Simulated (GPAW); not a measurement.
AlP: single point with PBEsol

**Experimental background.**

From a printed reference work, data compilation, for a bulk crystal of AlP at 4.2 K: band gap 2.505 eV (indirect).

The system is AlP.

```
P Al
1.0
     0.00000    2.72550    2.72550
     2.72550    0.00000    2.72550
     2.72550    2.72550    0.00000
P Al
1 1
Direct
  0.75000 0.75000 0.75000
  0.00000 0.00000 0.00000
```

- Program: GPAW 26.7.0
- Task: single point
- Functional: PBEsol
- Potentials or basis: PAW data sets generated in the run's folder for this functional
- Cutoff: 600 eV
- Basis: pw
- k mesh: 8 × 8 × 8
- Occupations: gaussian, width 0.1 eV
- Spin: no spin polarisation
- Maxiter: 150

The pressure is 1.1 GPa and the band gap on the k mesh is 1.43 eV, indirect (least direct gap 3.24 eV).

Levels at points of the mesh, in eV from the valence-band top:
| k point | band 1 | band 2 | band 3 | band 4 | band 5 | band 6 | band 7 |
| --- | --- | --- | --- | --- | --- | --- | --- |
| (0.00, 0.00, 0.00) | -11.56 | 0.00 | 0.00 | 0.00 | 3.24 | 4.51 | 4.51 |
| (0.50, 0.50, 0.00) | -9.17 | -5.36 | -2.14 | -2.14 | 1.43 | 2.36 | 11.03 |
| (0.50, 0.50, 0.50) | -9.85 | -5.61 | -0.77 | -0.77 | 2.75 | 4.74 | 4.74 |

Wall time 13 s on 1 thread of Arm Neoverse V1 (shared host), peak memory 0.15 GiB.

Measured gap of AlP: 2.505 eV (indirect; 4.2 K; a printed reference work, data compilation). This calculation gives 1.43 eV (-1.08 eV). The value is that of PBEsol on a finite k mesh, which can miss the band edges, without temperature or zero-point motion. Semilocal functionals fall short of measured gaps as a rule.
